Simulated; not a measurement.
# Ta: levels along high-symmetry lines

```xyz
1
Lattice="0.0000 2.0859 2.0859 2.0859 0.0000 2.0859 2.0859 2.0859 0.0000" Properties=species:S:1:pos:R:3 pbc="T T T"
Ta    0.0000    0.0000    0.0000
```

The conventional cell has a = 4.172 Å, b = 4.172 Å, c = 4.172 Å, α = 90.00°, β = 90.00°, γ = 90.00°. Ta (atom 1) is surrounded by 12 Ta at 2.95 Å.

The cell is the one relaxed in the Materials Project (mp-6986), not relaxed further here; entries there can be hypothetical.

Spin polarisation is left out, and whether a magnetic state lies lower isn't shown here.

No spin–orbit coupling, which matters for the heavy atoms here.

Level of theory: DFT, r2SCAN, all-electron LAPW, scalar-relativistic.

Settings: a Γ-centred 14×14×14 k mesh, Fermi–Dirac smearing of 0.08 eV, basis error target 0.5 meV/atom, no spin polarisation.

Points in fractions of the reciprocal vectors of this cell: Γ (0, 0, 0), X (0.5, 0, 0.5), U (0.625, 0.25, 0.625), K (0.375, 0.375, 0.75), L (0.5, 0.5, 0.5), W (0.5, 0.25, 0.75). The path joins them by straight lines in the order Γ–X–U–K–Γ–L–W–X; legs that retrace an earlier one aren't tabulated. Energies are in eV from the Fermi level.

(1) List the levels at L between -14 and 3.5 eV.

(2) List the levels at K between -14 and 3.5 eV.

(3) List the levels at U between -14 and 3.5 eV.

(4) What is the band gap?

Answers

(1) -4.99, 0.29 (×2), 0.60.

(2) -3.58, -2.61, 0.41.

(3) -3.58, -2.61, 0.41.

(4) none: with an odd electron count and no spin polarisation the bands can't all be full, a metal in this set-up (spin order or a larger cell could open a gap).

The run behind this took 21 s (wall time) on one thread (processor not recorded). Launch command: `dft run input.yaml --threads 1 --pin off --max-ram 2048MiB --backend cpu --events-out ev --progress --plain --runs-dir out`. The program was a development build.
